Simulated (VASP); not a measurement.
BeH2O2 (Behoite (deuterated)), 20 atoms in the cell. Symmetry: P2_12_12_1, No. 19, orthorhombic system. Conventional cell: a = 4.526 Å, b = 4.632 Å, c = 7.019 Å, α = 90.00°, β = 90.00°, γ = 90.00°. Around Be (site symmetry 1) lie 4 O at 1.63 to 1.66 Å. Around H (site symmetry 1) lie 1 O at 0.99 Å. H (site symmetry 1) has 1 O at 0.99 Å as nearest neighbours. O (site symmetry 1) is surrounded by 1 H at 0.99 Å. Around O (site symmetry 1) lie 1 H at 0.99 Å.  The cell isn't the ideal one: ions relaxed at fixed cell.

```yaml
Program: VASP 6.6.1
Task: single point
Functional: PBE
Potentials_or_basis: VASP PAW PBE potentials, release 64 (Be, H, O)
Cutoff: 520 eV
k_mesh: 5 × 5 × 3
Occupations: fermi-dirac, width 0.02 eV
Spin: no spin polarisation
Dipole_correction: no
Further_INCAR_settings: LREAL = Auto; ALGO = Fast; EDIFF = 1e-06; NBANDS = 48
```

Potentials or basis: VASP PAW PBE potentials, release 64 (Be, H, O).

Command:

```bash
$ cat potpaw_PBE.64/Be/POTCAR potpaw_PBE.64/H/POTCAR potpaw_PBE.64/O/POTCAR > POTCAR
$ mpirun -np 1 vasp_std > vasp.out
```

Hardware: 1 thread of Intel(R) Xeon(R) Platinum 8259CL CPU @ 2.50GHz (Skylake/Cascade Lake), on a shared host.

Q: How long does it take, and how much memory?

A: Wall time 2.8 min on 1 thread of Intel(R) Xeon(R) Platinum 8259CL CPU @ 2.50GHz (Skylake/Cascade Lake), on a shared host, peak memory 0.29 GiB. Counts: scf iterations 17, k points 18.
